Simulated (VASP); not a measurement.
# ZrSiO4 (Zircon) (I4_1/amd) in VASP: settings compared, part 2 of 2

VASP 6.6.1. The steps go on from the part before.

## 3. Relaxation of cell and atoms, r2SCAN

This run uses another cell than the first one, of 10.88 Å³/atom, 0.980 times its volume.

The input, INCAR:

```
PREC     = Accurate       # precision mode
ENCUT    = 600            # plane-wave cutoff, eV
EDIFF    = 1E-6           # SCF threshold, eV
ISMEAR   = 0              # smearing method
SIGMA    = 0.03           # smearing width, eV
LREAL    = F              # projectors in reciprocal space
LASPH    = T              # aspherical terms in the spheres
NELM     = 80             # most SCF steps
ALGO     = Normal         # electronic algorithm
ISIF     = 3              # what is computed and relaxed
LWAVE    = F              # write WAVECAR
LCHARG   = F              # write CHGCAR
METAGGA  = R2SCAN         # meta-GGA
LMIXTAU  = T            
IBRION   = 2              # ionic algorithm
NSW      = 90             # ionic steps
EDIFFG   = -0.01          # ionic threshold
KPAR     = 4
```

The input, KPOINTS:

```
regular mesh
0
Gamma
  6 6 6
```

The input, POSCAR:

```
ZrSiO4
1.0
   -3.3035000000      3.3035000000      2.9910000000
    3.3035000000     -3.3035000000      2.9910000000
    3.3035000000      3.3035000000     -2.9910000000
Zr Si O
2 2 8
Direct
    0.7500000000      0.2500000000      0.5000000000
    0.0000000000      0.0000000000      0.0000000000
    0.2500000000      0.7500000000      0.5000000000
    0.5000000000      0.5000000000      0.0000000000
    0.1364000000      0.3203000000      0.8161000000
    0.0703000000      0.7542000000      0.6839000000
    0.5042000000      0.3203000000      0.1839000000
    0.0703000000      0.3864000000      0.3161000000
    0.6136000000      0.9297000000      0.6839000000
    0.6797000000      0.8636000000      0.1839000000
    0.2458000000      0.9297000000      0.3161000000
    0.6797000000      0.4958000000      0.8161000000
```

Potentials or basis: VASP PAW PBE potentials, release 64 (Zr_sv, Si, O).

Started as:

```console
> cat potpaw_PBE.64/Zr_sv/POTCAR potpaw_PBE.64/Si/POTCAR potpaw_PBE.64/O/POTCAR > POTCAR
> mpirun -np 4 vasp_std > vasp.out
```

OUTCAR:

```text
PREC = Accurate
   ENCUT = 600
   EDIFF = 1E-6
   ISMEAR = 0
   LREAL = F
   LASPH = T
   NELM = 80
   ISIF = 3
   METAGGA = R2SCAN
   IBRION = 2
   NSW = 90
   EDIFFG = -0.01

 ion  position               nearest neighbor table
   1  0.750  0.250  0.500-   5 2.13  10 2.13   7 2.13  12 2.13   6 2.27  11 2.27   9 2.27   8 2.27
                             3 2.99   3 2.99   2 3.63   2 3.63   2 3.63   2 3.63
   2  0.000  0.000  0.000-   8 2.13   9 2.13   6 2.13  11 2.13   7 2.27  12 2.27   5 2.27  10 2.27
                             4 2.99   4 2.99   1 3.63   1 3.63   1 3.63   1 3.63
   3  0.250  0.750  0.500-   6 1.62  11 1.62   9 1.62   8 1.62   1 2.99   1 2.99
   4  0.500  0.500  0.000-   7 1.62  12 1.62  10 1.62   5 1.62   2 2.99   2 2.99
   5  0.136  0.320  0.816-   4 1.62   1 2.13   2 2.27
   6  0.070  0.754  0.684-   3 1.62   2 2.13   1 2.27
   7  0.504  0.320  0.184-   4 1.62   1 2.13   2 2.27
   8  0.070  0.386  0.316-   3 1.62   2 2.13   1 2.27
   9  0.614  0.930  0.684-   3 1.62   2 2.13   1 2.27
  10  0.680  0.864  0.184-   4 1.62   1 2.13   2 2.27
  11  0.246  0.930  0.316-   3 1.62   2 2.13   1 2.27
  12  0.680  0.496  0.816-   4 1.62   1 2.13   2 2.27

  LATTYP: Found a body centered tetragonal cell.
 ALAT       =     6.6070000000
 C/A-ratio  =     0.9054033601

  Lattice vectors:

 A1 = (  -3.3035000000,   3.3035000000,   2.9910000000)
 A2 = (   3.3035000000,  -3.3035000000,   2.9910000000)
 A3 = (   3.3035000000,   3.3035000000,  -2.9910000000)

Analysis of symmetry for initial positions (statically):
=====================================================================
 Subroutine PRICEL returns:
 Original cell was already a primitive cell.

 Routine SETGRP: Setting up the symmetry group for a
 body centered tetragonal supercell.

 Subroutine GETGRP returns: Found 16 space group operations
 (whereof  8 operations were pure point group operations)
 out of a pool of 16 trial point group operations.

The static configuration has the point symmetry D_2d.
 The point group associated with its full space group is D_4h.

[... 164 lines left out ...]
 conjugate gradient relaxation of ions
 non-spin polarized calculation
 Gauss-broadening in eV      SIGMA  =   0.03
  energy-cutoff  :      600.00
  volume of cell :      130.56
 maximum number of plane-waves:      4392
 NGX is ok and might be reduce to    48
   NGX = 23   NGY = 23   NGZ = 23

--------------------------------------- Ionic step        1  -------------------------------------------

 number of electron      80.0000005 magnetization

 Free energy of the ion-electron system (eV)
  ---------------------------------------------------
  ext. energy  EPLUGINS =         0.00000000
  ---------------------------------------------------
  free energy    TOTEN  =      -152.16801504 eV

  energy without entropy =     -152.16801504  energy(sigma->0) =     -152.16801504

------------------------ aborting loop because EDIFF is reached ----------------------------------------

  FORCE on cell =-STRESS in cart. coord.  units (eV):
  Direction    XX          YY          ZZ          XY          YZ          ZX
  --------------------------------------------------------------------------------------
  -------------------------------------------------------------------------------------
  Total        1.1690135      1.1690135      1.2332056      0.0000000      0.0000000      0.0000000
  in kB       14.3451499     14.3451499     15.1328606      0.0000000      0.0000000      0.0000000
  external PRESSURE =      14.6077202 kB  Pullay stress =       0.0000000 kB
[... 263 lines left out ...]
--------------------------------------- Ionic step        7  -------------------------------------------

 number of electron      80.0000003 magnetization

 Free energy of the ion-electron system (eV)
  ---------------------------------------------------
  ext. energy  EPLUGINS =         0.00000000
  ---------------------------------------------------
  free energy    TOTEN  =      -152.17269406 eV

  energy without entropy =     -152.17269406  energy(sigma->0) =     -152.17269406

 E-fermi :   4.5967     XC(G=0): -11.6313

 val. band max:        4.3299696116   @ k =   0.0000   0.0000   0.0000
 cond. band min:       9.5781558222   @ k =   0.3333   0.1667   0.1667
 fundamental gap:      5.2481862105
 Fermi energy:         4.5967208828

 k-point     1 :       0.0000    0.0000    0.0000
  band No.  band energies     occupation
      1     -44.7813      2.00000
      2     -44.7527      2.00000
      3     -22.3430      2.00000
      4     -22.3430      2.00000
      5     -22.2310      2.00000
      6     -22.1692      2.00000
[... 1213 lines left out ...]
     47      12.0129      0.00000
     48      12.0728      0.00000

 [... further k-points ...]

------------------------ aborting loop because EDIFF is reached ----------------------------------------

  FORCE on cell =-STRESS in cart. coord.  units (eV):
  Direction    XX          YY          ZZ          XY          YZ          ZX
  --------------------------------------------------------------------------------------
  -------------------------------------------------------------------------------------
  Total       -0.0067188     -0.0067188      0.0989352      0.0000000     -0.0000000      0.0000000
  in kB       -0.0819577     -0.0819577      1.2068445      0.0000000     -0.0000000      0.0000000
  external PRESSURE =       0.3476430 kB  Pullay stress =       0.0000000 kB
[... 27 lines left out ...]
  FREE ENERGIE OF THE ION-ELECTRON SYSTEM (eV)
  ---------------------------------------------------
  free  energy   TOTEN  =      -152.1726940641 eV

  energy  without entropy=     -152.1726940641  energy(sigma->0) =     -152.17269406

 reached required accuracy - stopping structural energy minimisation
```

OSZICAR:

```text
N       E                     dE             d eps       ncg     rms          rms(c)
DAV:   1     0.671587451337E+03    0.67159E+03   -0.49935E+04  2880   0.190E+03
DAV:   2    -0.142119594612E+03   -0.81371E+03   -0.78855E+03  3528   0.450E+02
[... 75 lines left out ...]
   6 F= -.15217268E+03 E0= -.15217268E+03  d E =-.137385E-03
       N       E                     dE             d eps       ncg     rms          rms(c)
DAV:   1    -0.152172712765E+03   -0.37584E-04   -0.16279E-02  2880   0.702E-01    0.544E-02
DAV:   2    -0.152172704196E+03    0.85689E-05   -0.37899E-04  3368   0.996E-02    0.243E-02
DAV:   3    -0.152172693103E+03    0.11093E-04   -0.20362E-05  3816   0.300E-02    0.730E-03
DAV:   4    -0.152172694064E+03   -0.96128E-06   -0.91141E-06  3360   0.195E-02
   7 F= -.15217269E+03 E0= -.15217269E+03  d E =-.156146E-03
```

Wall time 15 min (4 MPI ranks of Intel Xeon Platinum 8488C (Sapphire Rapids), shared host); peak memory 0.48 GiB.

What came out:

```yaml
Free_energy: -152.1727 eV
Relaxed_volume: 10.95 Å³/atom
Relaxed_cell: a = 5.558 Å, b = 5.558 Å, c = 5.558 Å, α = 106.89°, β = 106.89°, γ = 114.77°
Space_group_after_relaxing_to_0.05_Å: I4_1/amd (No. 141)
Energy_gained_by_relaxing: 0.4 meV/atom
Ionic_steps: 7
Pressure_after_relaxing: 0.0 GPa
Largest_force_after_relaxing: 0.006 eV/Å
Band_gap_on_the_k_mesh: 5.25 eV, indirect (least direct gap 5.47 eV)
```

Forces on the atoms (eV/Å):
```
Zr   0.000  0.000  0.000
Zr   0.000  0.000  0.000
Si   0.000  0.000  0.000
Si   0.000  0.000  0.000
O    0.000 -0.005  0.004
O    0.005  0.000  0.004
O    0.000  0.005  0.004
O   -0.005  0.000  0.004
O    0.000  0.005 -0.004
O    0.005  0.000 -0.004
O    0.000 -0.005 -0.004
O   -0.005  0.000 -0.004
```

Stress tensor (GPa, compression positive):
```
-0.01  0.00  0.00
 0.00 -0.01  0.00
 0.00  0.00  0.12
```

The path:
| step | energy change (eV) | largest force (eV/Å) | pressure (GPa) | volume (Å³) |
| --- | --- | --- | --- | --- |
| 1 | 0.0000 | 0.0603 | 1.46 | 130.56 |
| 2 | 0.0034 | 0.1514 | -2.12 | 132.45 |
| 3 | -0.0041 | 0.0650 | -0.05 | 131.37 |
| 4 | -0.0043 | 0.0665 | -0.09 | 131.49 |
| 5 | -0.0045 | 0.0230 | -0.06 | 131.43 |
| 6 | -0.0047 | 0.0110 | 0.00 | 131.38 |
| 7 | -0.0047 | 0.0059 | 0.03 | 131.34 |

Final structure:
```yaml
crystal:
  lattice:
    - [-3.31061, 3.31061, 2.99595]
    - [3.31061, -3.31061, 2.99595]
    - [3.31061, 3.31061, -2.99595]
  atoms:
    - { symbol: Zr, position: [0.75000, 0.25000, 0.50000] }
    - { symbol: Zr, position: [0.00000, 0.00000, 0.00000] }
    - { symbol: Si, position: [0.25000, 0.75000, 0.50000] }
    - { symbol: Si, position: [0.50000, 0.50000, 0.00000] }
    - { symbol: O, position: [0.13670, 0.32085, 0.81585] }
    - { symbol: O, position: [0.07085, 0.75500, 0.68415] }
    - { symbol: O, position: [0.50500, 0.32085, 0.18415] }
    - { symbol: O, position: [0.07085, 0.38671, 0.31585] }
    - { symbol: O, position: [0.61329, 0.92915, 0.68415] }
    - { symbol: O, position: [0.67915, 0.86330, 0.18415] }
    - { symbol: O, position: [0.24500, 0.92915, 0.31585] }
    - { symbol: O, position: [0.67915, 0.49500, 0.81585] }
```

Levels at points of the mesh, in eV from the valence-band top:
```tsv
k point	band 36	band 37	band 38	band 39	band 40	band 41	band 42	band 43	band 44	band 45
(0.00, 0.00, 0.00)	-0.67	-0.58	-0.56	-0.56	0.00	5.47	5.82	5.93	5.93	6.83
(0.50, 0.00, 0.00)	-1.18	-0.95	-0.85	-0.27	-0.17	5.42	5.64	6.33	6.40	6.63
(0.50, 0.50, 0.00)	-1.00	-0.95	-0.95	-0.62	-0.62	5.29	5.29	6.28	6.28	6.30
(0.50, 0.50, 0.50)	-1.39	-1.13	-1.13	-0.79	-0.79	5.97	5.97	6.35	6.35	6.46
```

Caveat: the PAW data sets were made with another functional, which shifts forces and pressure a little. Zero-point motion and thermal expansion aren't in these numbers.

## 4. Relaxation of cell and atoms, r2SCAN

This run uses another cell than the first one, of 10.95 Å³/atom, 0.986 times its volume.

Changes to INCAR since step 3:

```diff
@@ -2,3 +2,3 @@
 ENCUT    = 600            # plane-wave cutoff, eV
-EDIFF    = 1E-6           # SCF threshold, eV
+EDIFF    = 1E-7           # SCF threshold, eV
 ISMEAR   = 0              # smearing method
@@ -16,3 +16,3 @@
 NSW      = 90             # ionic steps
-EDIFFG   = -0.01          # ionic threshold
+EDIFFG   = -0.005         # ionic threshold
 KPAR     = 4
```

KPOINTS is that of step 3.

The input, POSCAR:

```
ZrSiO4                                  
1.0
   -3.3106096176      3.3106096176      2.9959483523
    3.3106096176     -3.3106096176      2.9959483523
    3.3106096176      3.3106096176     -2.9959483523
  Zr              Si              O             
     2     2     8
Direct
     0.7500000000000000    0.2500000000000000    0.5000000000000000
     0.0000000000000000    0.0000000000000000    0.0000000000000000
     0.2500000000000000    0.7500000000000000    0.5000000000000000
     0.5000000000000000    0.5000000000000000    0.0000000000000000
     0.1367050666487839    0.3208516899760364    0.8158533766727475
     0.0708516899760364    0.7549983133032818    0.6841466233272525
     0.5049983133032818    0.3208516899760364    0.1841466233272525
     0.0708516899760364    0.3867050666487840    0.3158533766727475
     0.6132949333512160    0.9291483100239636    0.6841466233272525
     0.6791483100239636    0.8632949333512160    0.1841466233272525
     0.2450016866967182    0.9291483100239636    0.3158533766727475
     0.6791483100239636    0.4950016866967182    0.8158533766727475
```

Started as:

```console
> cat potpaw_PBE.64/Zr_sv/POTCAR potpaw_PBE.64/Si/POTCAR potpaw_PBE.64/O/POTCAR > POTCAR
> mpirun -np 4 vasp_std > vasp.out
```

Wall time 8 min (4 MPI ranks of Intel Xeon Platinum 8488C (Sapphire Rapids), shared host); peak memory 0.5 GiB.

The run converged. Its results:

```yaml
Free_energy: -152.1752 eV
Relaxed_volume: 10.95 Å³/atom
Relaxed_cell: a = 5.559 Å, b = 5.559 Å, c = 5.559 Å, α = 106.90°, β = 106.90°, γ = 114.75°
Space_group_after_relaxing_to_0.05_Å: I4_1/amd (No. 141)
Energy_gained_by_relaxing: 0.0 meV/atom
Ionic_steps: 3
Pressure_after_relaxing: 0.0 GPa
Largest_force_after_relaxing: 0.004 eV/Å
Band_gap_on_the_k_mesh: 5.25 eV, indirect (least direct gap 5.47 eV)
```

Forces in eV/Å, atoms in the order of the input:
```
Zr   0.000  0.000  0.000
Zr   0.000  0.000  0.000
Si   0.000  0.000  0.000
Si   0.000  0.000  0.000
O    0.000  0.001  0.004
O   -0.001  0.000  0.004
O    0.000 -0.001  0.004
O    0.001  0.000  0.004
O    0.000 -0.001 -0.004
O   -0.001  0.000 -0.004
O    0.000  0.001 -0.004
O    0.001  0.000 -0.004
```

Final structure:
```
Zr Si O
1.0
    -3.31055    3.31055    2.99683
     3.31055   -3.31055    2.99683
     3.31055    3.31055   -2.99683
Zr Si O
2 2 8
Cartesian
  0.0000 3.3105 1.4984
  0.0000 0.0000 0.0000
  3.3105 0.0000 1.4984
  0.0000 0.0000 2.9968
  3.3105 2.0912 -1.0737
  4.5299 0.0000 0.4247
  0.0000 1.2193 1.9232
  2.0912 0.0000 0.4247
  3.3105 1.2193 2.5721
  1.2193 0.0000 4.0705
  3.3105 -1.2193 2.5721
  2.0912 3.3105 1.0737
```

Levels at points of the mesh, in eV from the valence-band top:
| k point | band 37 | band 38 | band 39 | band 40 | band 41 | band 42 | band 43 | band 44 |
| --- | --- | --- | --- | --- | --- | --- | --- | --- |
| (0.00, 0.00, 0.00) | -0.58 | -0.56 | -0.56 | 0.00 | 5.47 | 5.82 | 5.93 | 5.93 |
| (0.50, 0.00, 0.00) | -0.95 | -0.85 | -0.27 | -0.17 | 5.42 | 5.64 | 6.32 | 6.39 |
| (0.50, 0.50, 0.00) | -0.95 | -0.95 | -0.62 | -0.62 | 5.29 | 5.29 | 6.27 | 6.27 |
| (0.50, 0.50, 0.50) | -1.13 | -1.13 | -0.79 | -0.79 | 5.97 | 5.97 | 6.35 | 6.35 |

Caveat: the PAW data sets were made with another functional, which shifts forces and pressure a little.
